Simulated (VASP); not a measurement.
# AgI (Iodargyrite) (P6_3mc) in VASP: dielectric tensor with PBE

Aim: the dielectric tensor of AgI (Iodargyrite) with PBE.

Program: VASP 6.6.1. These are calculated values, not measurements. Logs are shortened: lines on timing, memory, paths and dates and some standing lists are left out, and cuts for length are marked.

## (1) The cell of the first run

The structure is hexagonal, space group P6_3mc (No. 186). Conventional cell: a = 4.590 Å, b = 4.590 Å, c = 7.520 Å, α = 90.00°, β = 90.00°, γ = 120.00°. I (site symmetry 3m) has 4 Ag at 2.78 to 2.82 Å within 3.7 Å. Within 3.7 Å of Ag (site symmetry 3m) lie 4 I at 2.78 to 2.82 Å.

## (2) Dielectric tensor, PBE

INCAR

```
SYSTEM = AgI
PREC = Accurate
ENCUT = 520
EDIFF = 1E-8
ISMEAR = 0
SIGMA = 0.01
LREAL = .False.
LASPH = .True.
NELM = 80
ALGO = Normal
ISIF = 2
LWAVE = .False.
LCHARG = .False.
GGA = PE
LEPSILON = .True.
```

KPOINTS

```
Automatic mesh
0
Gamma
  6 6 3
  0 0 0
```

POSCAR

```
AgI
1.0
    4.5900000000      0.0000000000      0.0000000000
   -2.2950000000      3.9750566034      0.0000000000
    0.0000000000      0.0000000000      7.5200000000
I Ag
2 2
Direct
    0.3333333333      0.6666666667      0.5000000000
    0.6666666667      0.3333333333      0.0000000000
    0.3333333333      0.6666666667      0.1300000000
    0.6666666667      0.3333333333      0.6300000000
```

Potentials or basis: VASP PAW PBE potentials, release 64 (I, Ag).

Run with:

```console
$ cat potpaw_PBE.64/I/POTCAR potpaw_PBE.64/Ag/POTCAR > POTCAR
$ mpirun -np 1 vasp_std > vasp.out
```

OUTCAR:

```text
SYSTEM = AgI
   PREC = Accurate
   ENCUT = 520
   EDIFF = 1E-8
   ISMEAR = 0
   LREAL = .False.
   LASPH = .True.
   NELM = 80
   ISIF = 2
   GGA = PE
   LEPSILON = .True.

 ion  position               nearest neighbor table
   1  0.333  0.667  0.500-   3 2.78   4 2.82   4 2.82   4 2.82
   2  0.667  0.333  0.000-   4 2.78   3 2.82   3 2.82   3 2.82
   3  0.333  0.667  0.130-   1 2.78   2 2.82   2 2.82   2 2.82
   4  0.667  0.333  0.630-   2 2.78   1 2.82   1 2.82   1 2.82

  LATTYP: Found a hexagonal cell.
 ALAT       =     4.5900000000
 C/A-ratio  =     1.6383442266

  Lattice vectors:

 A1 = (   4.5900000000,   0.0000000000,   0.0000000000)
 A2 = (  -2.2950000000,   3.9750566034,   0.0000000000)
 A3 = (   0.0000000000,   0.0000000000,   7.5200000000)

Analysis of symmetry for initial positions (statically):
=====================================================================
 Subroutine PRICEL returns:
 Original cell was already a primitive cell.

 Routine SETGRP: Setting up the symmetry group for a
 hexagonal supercell.

 Subroutine GETGRP returns: Found 12 space group operations
 (whereof  6 operations were pure point group operations)
 out of a pool of 24 trial point group operations.

The static configuration has the point symmetry C_3v.
 The point group associated with its full space group is C_6v.

Analysis of symmetry for dynamics (positions and initial velocities):
=====================================================================
 Subroutine PRICEL returns:
 Original cell was already a primitive cell.

 Routine SETGRP: Setting up the symmetry group for a
 hexagonal supercell.

 Subroutine GETGRP returns: Found 12 space group operations
 (whereof  6 operations were pure point group operations)
 out of a pool of 24 trial point group operations.

The dynamic configuration has the point symmetry C_3v.
 The point group associated with its full space group is C_6v.

 Subroutine INISYM returns: Found 12 space group operations
 (whereof  6 operations are pure point group operations),
 and found     1 'primitive' translations

----------------------------------------------------------------------------------------

                                     Primitive cell

  volume of cell :     137.2062

  direct lattice vectors                    reciprocal lattice vectors
     4.590000000  0.000000000  0.000000000     0.217864924  0.125784372  0.000000000
    -2.295000000  3.975056603  0.000000000     0.000000000  0.251568745  0.000000000
     0.000000000  0.000000000  7.520000000     0.000000000  0.000000000  0.132978723

  length of vectors
     4.590000000  4.590000000  7.520000000     0.251568745  0.251568745  0.132978723

  position of ions in fractional coordinates (direct lattice)
     0.333333333  0.666666667  0.500000000
     0.666666667  0.333333333  0.000000000
     0.333333333  0.666666667  0.130000000
     0.666666667  0.333333333  0.630000000

  ion indices of the primitive-cell ions
   primitive index   ion index
                 1           1
                 2           2
                 3           3
                 4           4

----------------------------------------------------------------------------------------

 KPOINTS: Automatic mesh

Automatic generation of k-mesh.
 Grid dimensions read from file:
 generate k-points for:    6    6    3

 Generating k-lattice:

  Cartesian coordinates                     Fractional coordinates (reciprocal lattice)
     0.036310821  0.020964062  0.000000000     0.166666667  0.000000000  0.000000000
     0.000000000  0.041928124  0.000000000     0.000000000  0.166666667  0.000000000
     0.000000000  0.000000000  0.044326241     0.000000000  0.000000000  0.333333333

  Length of vectors
     0.041928124  0.041928124  0.044326241

  Shift w.r.t. Gamma in fractional coordinates (k-lattice)
     0.000000000  0.000000000  0.000000000

 Subroutine IBZKPT returns following result:
 ===========================================

 Found     14 irreducible k-points:

 Following reciprocal coordinates:
            Coordinates               Weight
  0.000000  0.000000  0.000000      1.000000
  0.166667 -0.000000  0.000000      6.000000
  0.333333  0.000000  0.000000      6.000000
  0.500000  0.000000  0.000000      3.000000
  0.166667  0.166667  0.000000      6.000000
[... 21 lines left out ...]
   ISPIN  =      1    spin polarized calculation?
   LNONCOLLINEAR =      F non collinear calculations
   LSORBIT =      F    spin-orbit coupling
   LASPH  =      T    aspherical Exc in radial PAW
   ENCUT  =  520.0 eV  38.22 Ry    6.18 a.u.   8.53  8.53 13.98*2*pi/ulx,y,z
   NELM   =     80;   NELMIN=  2; NELMDL= -5     # of ELM steps
   EDIFF  = 0.1E-07   stopping-criterion for ELM
   LREAL  =      F    real-space projection
   EDIFFG = 0.1E-06   stopping-criterion for IOM
   NSW    =      0    number of steps for IOM
   IBRION =     -1    ionic relax: 0-MD 1-quasi-New 2-CG
   NFREE  =      0    steps in history (QN), initial steepest desc. (CG)
   ISIF   =      2    stress and relaxation
   ISYM   =      2    0-nonsym 1-usesym 2-fastsym
   POTIM  = 0.5000    time-step for ionic-motion
   TEBEG  =    0.0;   TEEND  =   0.0 temperature during run
   PSTRESS=    0.0 pullay stress
   NELECT =      36.0000    total number of electrons
   NUPDOWN=      -1.0000    fix difference up-down
   EMIN   =  10.00;   EMAX   =-10.00  energy-range for DOS
   EFERMI =   0.00;   METHOD = LEGACY
   ISMEAR =     0;   SIGMA  =   0.01  broadening in eV -4-tet -1-fermi 0-gaus
   EFERMI_NEDOS =   21; number of points for ismear=-14 and -15
   IALGO  =     38    algorithm
   IMIX   =      4    mixing-type and parameters
     AMIX     =   0.40;   BMIX     =  1.00
     AMIX_MAG =   1.60;   BMIX_MAG =  1.00
  volume/ion in A,a.u.               =      34.30       231.48
  Fermi-wavevector in a.u.,A,eV,Ry     =   1.048056  1.980538 14.944923  1.098421
  Thomas-Fermi vector in A             =   2.182962
   LORBIT       =      0    0 simple, 1 ext, 2 COOP (PROOUT), +10 PAW based schemes
   GGA     = PE    functional components
   LHFCALC =     F    Hartree Fock is set to
   AEXX    =    0.0000 exact exchange contribution
   IVDW    =     0    specifies the selected vdW correction
   LEPSILON=     T    determine dielectric tensor
   LRPA    =     F    only Hartree local field effects (RPA)
 non-spin polarized calculation
 Gauss-broadening in eV      SIGMA  =   0.01
  energy-cutoff  :      520.00
  volume of cell :      137.21
 maximum number of plane-waves:      3717
 NGX is ok and might be reduce to    36
   NGX = 17   NGY = 17   NGZ = 27

--------------------------------------- Ionic step        1  -------------------------------------------

 number of electron      36.0000011 magnetization

 E-fermi :   3.2074     XC(G=0):  -8.4189

 val. band max:        3.1045541183   @ k =   0.0000   0.0000   0.0000
 cond. band min:       4.4831684189   @ k =   0.0000   0.0000   0.0000
 fundamental gap:      1.3786143006
 Fermi energy:         3.2073997028

 k-point     1 :       0.0000    0.0000    0.0000
  band No.  band energies     occupation
      1      -9.6832      2.00000
      2      -9.3893      2.00000
      3      -1.1269      2.00000
      4      -1.0558      2.00000
      5      -1.0511      2.00000
      6      -1.0511      2.00000
[... 339 lines left out ...]
     21       8.0999      0.00000
     22       9.1498      0.00000

  FORCE on cell =-STRESS in cart. coord.  units (eV):
  Direction    XX          YY          ZZ          XY          YZ          ZX
  --------------------------------------------------------------------------------------
  -------------------------------------------------------------------------------------
  Total        1.3352658      1.3352658      1.8581256      0.0000000      0.0000000     -0.0000000
  in kB       15.5920953     15.5920953     21.6976058      0.0000000      0.0000000     -0.0000000
  external PRESSURE =      17.6272654 kB  Pullay stress =       0.0000000 kB

 VOLUME and BASIS-vectors are now :
 -----------------------------------------------------------------------------
  energy-cutoff  :      520.00
  volume of cell :      137.21
      direct lattice vectors                 reciprocal lattice vectors
     4.590000000  0.000000000  0.000000000     0.217864924  0.125784372  0.000000000
    -2.295000000  3.975056603  0.000000000     0.000000000  0.251568745  0.000000000
     0.000000000  0.000000000  7.520000000     0.000000000  0.000000000  0.132978723

 POSITION                                       TOTAL-FORCE (eV/Angst)
 -----------------------------------------------------------------------------------
     -0.00000      2.65004      3.76000        -0.000000      0.000000      0.081336
      2.29500      1.32502      0.00000         0.000000     -0.000000      0.081336
     -0.00000      2.65004      0.97760         0.000000     -0.000000     -0.081336
      2.29500      1.32502      4.73760        -0.000000      0.000000     -0.081336
 -----------------------------------------------------------------------------------
    total drift:                                0.000000      0.000000      0.000501

  FREE ENERGIE OF THE ION-ELECTRON SYSTEM (eV)
  ---------------------------------------------------
  free  energy   TOTEN  =        -9.5340901586 eV

  energy  without entropy=       -9.5340901586  energy(sigma->0) =       -9.53409016

 HEAD OF MICROSCOPIC STATIC DIELECTRIC TENSOR (INDEPENDENT PARTICLE, excluding Hartree and local field effects)
 ------------------------------------------------------
           5.758241     0.000000     0.000000
           0.000000     5.758241    -0.000000
           0.000000     0.000000     5.916949
 ------------------------------------------------------

 Free energy of the ion-electron system (eV)
  ---------------------------------------------------
  ---------------------------------------------------
  free energy    TOTEN  =        -1.80012610 eV

  energy without entropy =       -1.80012610

------------------------ aborting loop because EDIFF is reached ----------------------------------------

--------------------------------------- Ionic step        2  -------------------------------------------

------------------------ aborting loop because EDIFF is reached ----------------------------------------

--------------------------------------- Ionic step        3  -------------------------------------------

 Free energy of the ion-electron system (eV)
  ---------------------------------------------------
  ---------------------------------------------------
  free energy    TOTEN  =        -1.87074033 eV

  energy without entropy =       -1.87074033

------------------------ aborting loop because EDIFF is reached ----------------------------------------

 PIEZOELECTRIC TENSOR FIELD DIRECTION 3  (e Angst)
 -----------------------------------------------------------------------------
     1.49835 -0.00000  0.00000           ( -0.04615 -0.00000  0.00000)
    -0.00000  1.49835  0.00000           (  0.00000 -0.04615 -0.00000)
     0.00000 -0.00000 -2.87511           (  0.00000 -0.00000  0.10308)

 PIEZOELECTRIC TENSOR FIELD DIRECTION 3  (C/m^2)
 -----------------------------------------------------------------------------
     0.17496 -0.00000  0.00000
    -0.00000  0.17496  0.00000
     0.00000 -0.00000 -0.33573

 MACROSCOPIC STATIC DIELECTRIC TENSOR (including local field effects in DFT)
 ------------------------------------------------------
           5.393717    -0.000000     0.000000
          -0.000000     5.393717     0.000000
          -0.000000     0.000000     5.583506
 ------------------------------------------------------

 PIEZOELECTRIC TENSOR (including local field effects)  for field in x, y, z        (e  Angst)
          XX          YY          ZZ          XY          YZ          ZX
  --------------------------------------------------------------------------------
  x     0.00000     0.00000     0.00000     0.00000     0.00000     1.61433
  y    -0.00000     0.00000     0.00000    -0.00000     1.61433     0.00000
  z     1.49835     1.49835    -2.87511     0.00000    -0.00000     0.00000

 PIEZOELECTRIC TENSOR (including local field effects)  for field in x, y, z        (C/m^2)
          XX          YY          ZZ          XY          YZ          ZX
  --------------------------------------------------------------------------------
  x     0.00000     0.00000     0.00000     0.00000     0.00000     0.18851
  y    -0.00000     0.00000     0.00000    -0.00000     0.18851     0.00000
  z     0.17496     0.17496    -0.33573     0.00000    -0.00000     0.00000

 BORN EFFECTIVE CHARGES (including local field effects) (in |e|, cummulative output)
 ---------------------------------------------------------------------------------
 ion    1
    1    -1.21518     0.00000     0.00000
    2    -0.00000    -1.21518     0.00000
    3     0.00000     0.00000    -1.25960
 ion    2
    1    -1.21518     0.00000     0.00000
    2     0.00000    -1.21518     0.00000
    3     0.00000     0.00000    -1.25960
 ion    3
    1     1.21518     0.00000     0.00000
    2    -0.00000     1.21518     0.00000
    3     0.00000     0.00000     1.25960
 ion    4
    1     1.21518    -0.00000     0.00000
    2     0.00000     1.21518     0.00000
    3     0.00000    -0.00000     1.25960
```

It used 1500 s of CPU time on 1 thread of AMD EPYC 7R13 Processor (Zen 3), on a shared host.

Results:

```yaml
Band_gap_on_the_k_mesh: 1.38 eV, direct
Electronic_dielectric_tensor_diagonal: 5.39, 5.39, 5.58
Born_charges_mean_of_the_diagonal: I -1.23; Ag +1.23 e
```

Levels at points of the mesh, in eV from the valence-band top:
```tsv
k point	band 16	band 17	band 18	band 19	band 20	band 21
(0.00, 0.00, 0.00)	-0.03	0.00	0.00	1.38	2.70	5.77
(0.50, 0.00, 0.00)	-1.79	-1.04	-0.67	3.34	3.62	4.81
```

Electronic dielectric tensor:
```
5.39 0.00 0.00
0.00 5.39 0.00
0.00 0.00 5.58
```

Born effective charge tensors (e):
atom 1, I
```
-1.22  0.00  0.00
 0.00 -1.22  0.00
 0.00  0.00 -1.26
```
atom 2, I
```
-1.22  0.00  0.00
 0.00 -1.22  0.00
 0.00  0.00 -1.26
```
atom 3, Ag
```
1.22 0.00 0.00
0.00 1.22 0.00
0.00 0.00 1.26
```
atom 4, Ag
```
1.22 0.00 0.00
0.00 1.22 0.00
0.00 0.00 1.26
```

Caveat: spin-orbit coupling is left out, which moves the levels of the heavy elements. As with any semilocal functional, this PBE gap is likely too small.
